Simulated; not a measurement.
The cell is InGaN2 (P3m1) from a database of computed structures; cell and atoms were relaxed with r2SCAN. Space group P3m1 (No. 156), trigonal; conventional cell a = 3.359 Å, c = 5.505 Å, 13.45 Å³ an atom. In has 4 N at 2.10–2.18 Å; Ga has 4 N at 1.92–2.03 Å; N has 1 Ga at 1.92 Å and 3 In at 2.10 Å; N has 3 Ga at 2.03 Å and 1 In at 2.18 Å.

```
In Ga N
1.0
     3.35939    0.00000    0.00000
    -1.67969    2.90931    0.00000
     0.00000    0.00000    5.50482
In Ga N
1 1 2
Direct
  0.00000 0.00000 0.99763
  0.66667 0.33333 0.49548
  0.66667 0.33333 0.14620
  0.00000 0.00000 0.60229
```

4 runs of a PAW code on this cell differ in the functional (and in the settings that go with it). Levels are in eV from each run's valence top; v1 is the last filled band, c1 the first empty one.

Run A, mean stress -5.1 GPa (compression positive):
```tsv
point	v2	v1	c1	c2
Γ	0.00	0.00	0.34	3.22
M	-2.17	-0.91	3.94	4.80
K	-2.73	-2.41	4.54	6.14
A	-0.27	-0.27	2.55	3.15
```

Run B, mean stress 0.0 GPa (compression positive):
```tsv
point	v2	v1	c1	c2
Γ	0.00	0.00	0.67	3.81
M	-2.16	-0.92	4.49	5.44
K	-2.74	-2.43	5.04	6.84
A	-0.27	-0.27	3.00	3.62
```

Run C, mean stress -1.1 GPa (compression positive):
```tsv
point	v2	v1	c1	c2
Γ	0.00	0.00	2.06	5.34
M	-2.30	-0.99	6.02	6.92
K	-2.92	-2.62	6.43	8.54
A	-0.31	-0.31	4.53	5.19
```

Run D, mean stress -0.9 GPa (compression positive):
```tsv
point	v2	v1	c1	c2
Γ	0.00	0.00	1.41	4.63
M	-2.26	-0.98	5.30	6.20
K	-2.89	-2.58	5.72	7.79
A	-0.30	-0.30	3.82	4.46
```

Problem. Match the runs to LDA, r2SCAN, HSE06, PBE0.

Solution. A is LDA, B is r2SCAN, C is PBE0, D is HSE06. In order of the gap: LDA 0.34, r2SCAN 0.67, HSE06 1.41, PBE0 2.06 eV. The stress vanishes for r2SCAN, which relaxed the cell.

Calculated for a static, non-magnetic cell.

Spin-orbit coupling is left out, which matters wherever the heavy atoms make up the band edges.

The stress of a hybrid is loosely converged in these runs.

The meshes of the hybrids are coarse, so their gaps aren't converged to the digits shown.

Wall times with 4 atoms in the input: LDA single point, 6.3 s; PBE band structure, 8.7 s; PBE relaxation, 13 s; r2SCAN single point, 17 s; r2SCAN relaxation, 45 s; HSE06 single point, 73 s; PBE0 single point, 74 s. They ran on 2 threads of Arm Neoverse V2. Launch command: `dft run input.yaml --threads 2 --pin off --max-ram 2211MiB --backend cpu --events-out ev --progress --plain --runs-dir out`. The times give a sense of scale, and aren't a controlled comparison. The hosts were shared, and the program was a development build.
